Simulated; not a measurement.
Relaxation: CaBe2Ge2

Input:

```yaml
crystal:
  lattice:
    - [4.011447, 0.0, 0.0]
    - [0.0, 4.011447, 0.0]
    - [0.0, 0.0, 9.898895]
  atoms:
    - { symbol: Ge, position: [0.25, 0.25, 0.368] }
    - { symbol: Ge, position: [0.75, 0.75, 0.632] }
    - { symbol: Ca, position: [0.25, 0.25, 0.749] }
    - { symbol: Ca, position: [0.75, 0.75, 0.251] }
    - { symbol: Be, position: [0.25, 0.25, 0.108] }
    - { symbol: Be, position: [0.75, 0.75, 0.892] }
    - { symbol: Ge, position: [0.75, 0.25, 0.0] }
    - { symbol: Ge, position: [0.25, 0.75, 0.0] }
    - { symbol: Be, position: [0.75, 0.25, 0.5] }
    - { symbol: Be, position: [0.25, 0.75, 0.5] }
  symmetry: { tolerance: 0.0003 }
kpoints:
  mp_grid: { grid: [8, 8, 3], shift: [0, 0, 0] }
magnetization:
  spin_polarized: false
scf:
  occupations: { method: fermi_dirac }
  lower_state_search: "off"
hamiltonian:
  pseudopotentials: { kind: paw }
  xc: pbe
basis:
  ecutwfc: 420
  fft_grid_basis: typed
relax:
  max_steps: 40
  cell: { p_target: 0.0 }
  f_tol: 0.03
output:
  forces: true
  stress: true
  eigenvalues: true
  populations: true
  elf: true
  write_potential: true
  volumetric_format: npy
  dos:
    e_range: [-12, 8]
    de: 0.05
    projected: { site_lists: { Be: [Be], Ca: [Ca], Ge: [Ge] } }
  write_density: true
  bader: false
checkpoint:
  read: saved_state
```

Launch command:

```bash
dft run input.yaml --threads 2 --pin off --max-ram 2560MiB --backend cpu --events-out ev --progress --plain --runs-dir out
```

Origin of the cell: a database entry, scaled a little.

The smearing width isn't typed, so it takes its default of 0.1 eV.

The saved state is a converged single point of the same cell.

Steps («new basis» is an SCF on plane waves selected anew at the same cell):

```csv
step,ΔF (meV/atom),max force component (eV/Å),P (GPa),volume (Å³),SCF iterations,step was
1,0.0,2.065,2.33,159.29,7,accepted
2,-54.8,0.608,1.53,157.62,8,accepted
3,-57.7,0.191,-0.52,161.48,7,accepted
4,-60.1,0.052,-0.08,160.54,7,accepted
5,-60.2,0.010,-0.01,160.41,6,accepted
6,-60.2,0.010,-0.01,160.41,7,new basis
```

Step 1, with forces in eV/Å:

```xyz
10
Lattice="4.011 0.000 0.000 0.000 4.011 0.000 0.000 0.000 9.899" Properties=species:S:1:pos:R:3:forces:R:3 pbc="T T T" step=1
Ge    1.003    1.003    3.643    0.000    0.000   -0.458
Ge    3.009    3.009    6.256    0.000    0.000    0.458
Ca    1.003    1.003    7.414    0.000    0.000   -0.092
Ca    3.009    3.009    2.485    0.000    0.000    0.092
Be    1.003    1.003    1.069    0.000    0.000    2.065
Be    3.009    3.009    8.830    0.000    0.000   -2.065
Ge    3.009    1.003    0.000    0.000    0.000    0.000
Ge    1.003    3.009    0.000    0.000    0.000    0.000
Be    3.009    1.003    4.949    0.000    0.000    0.000
Be    1.003    3.009    4.949    0.000    0.000    0.000
```

Step 2, with forces in eV/Å:

```xyz
10
Lattice="4.009 0.000 0.000 0.000 4.009 0.000 0.000 0.000 9.807" Properties=species:S:1:pos:R:3:forces:R:3 pbc="T T T" step=2
Ge    1.002    1.002    3.588    0.000    0.000   -0.014
Ge    3.007    3.007    6.219    0.000    0.000    0.014
Ca    1.002    1.002    7.314    0.000    0.000    0.019
Ca    3.007    3.007    2.493    0.000    0.000   -0.019
Be    1.002    1.002    1.253    0.000    0.000    0.608
Be    3.007    3.007    8.554    0.000    0.000   -0.608
Ge    3.007    1.002    0.000    0.000    0.000    0.000
Ge    1.002    3.007    0.000    0.000    0.000    0.000
Be    3.007    1.002    4.903    0.000    0.000    0.000
Be    1.002    3.007    4.903    0.000    0.000    0.000
```

Step 3, with forces in eV/Å:

```xyz
10
Lattice="4.020 0.000 0.000 0.000 4.020 0.000 0.000 0.000 9.991" Properties=species:S:1:pos:R:3:forces:R:3 pbc="T T T" step=3
Ge    1.005    1.005    3.692    0.000    0.000   -0.191
Ge    3.015    3.015    6.299    0.000    0.000    0.191
Ca    1.005    1.005    7.481    0.000    0.000   -0.135
Ca    3.015    3.015    2.511    0.000    0.000    0.135
Be    1.005    1.005    1.369    0.000    0.000   -0.126
Be    3.015    3.015    8.623    0.000    0.000    0.126
Ge    3.015    1.005    0.000    0.000    0.000    0.000
Ge    1.005    3.015    0.000    0.000    0.000    0.000
Be    3.015    1.005    4.996    0.000    0.000    0.000
Be    1.005    3.015    4.996    0.000    0.000    0.000
```

Step 4, with forces in eV/Å:

```xyz
10
Lattice="4.040 0.000 0.000 0.000 4.040 0.000 0.000 0.000 9.835" Properties=species:S:1:pos:R:3:forces:R:3 pbc="T T T" step=4
Ge    1.010    1.010    3.616    0.000    0.000    0.045
Ge    3.030    3.030    6.219    0.000    0.000   -0.045
Ca    1.010    1.010    7.325    0.000    0.000    0.021
Ca    3.030    3.030    2.510    0.000    0.000   -0.021
Be    1.010    1.010    1.330    0.000    0.000   -0.052
Be    3.030    3.030    8.505    0.000    0.000    0.052
Ge    3.030    1.010    0.000    0.000    0.000    0.000
Ge    1.010    3.030    0.000    0.000    0.000    0.000
Be    3.030    1.010    4.917    0.000    0.000    0.000
Be    1.010    3.030    4.917    0.000    0.000    0.000
```

Step 6, with forces in eV/Å:

```xyz
10
Lattice="4.034 0.000 0.000 0.000 4.034 0.000 0.000 0.000 9.859" Properties=species:S:1:pos:R:3:forces:R:3 pbc="T T T" step=6
Ge    1.008    1.008    3.627    0.000    0.000   -0.010
Ge    3.025    3.025    6.232    0.000    0.000    0.010
Ca    1.008    1.008    7.348    0.000    0.000    0.003
Ca    3.025    3.025    2.511    0.000    0.000   -0.003
Be    1.008    1.008    1.328    0.000    0.000    0.010
Be    3.025    3.025    8.531    0.000    0.000   -0.010
Ge    3.025    1.008    0.000    0.000    0.000    0.000
Ge    1.008    3.025    0.000    0.000    0.000    0.000
Be    3.025    1.008    4.930    0.000    0.000    0.000
Be    1.008    3.025    4.930    0.000    0.000    0.000
```

- Free energy lowered by: 60.2 meV/atom
- Volume change: 0.70 %
- Final pressure: -0.01 GPa
- Relaxation steps listed: 6
- Formation energy (elements under the same functional, gases as molecules, uncorrected): -0.263 eV/atom

Caveats: the database entry stands far from equilibrium and may be faulty; the relaxation held the start's symmetry, so the end may be a saddle point.

It ran for 67 s of wall time on 2 CPU thread(s) of a shared host, from a saved density.
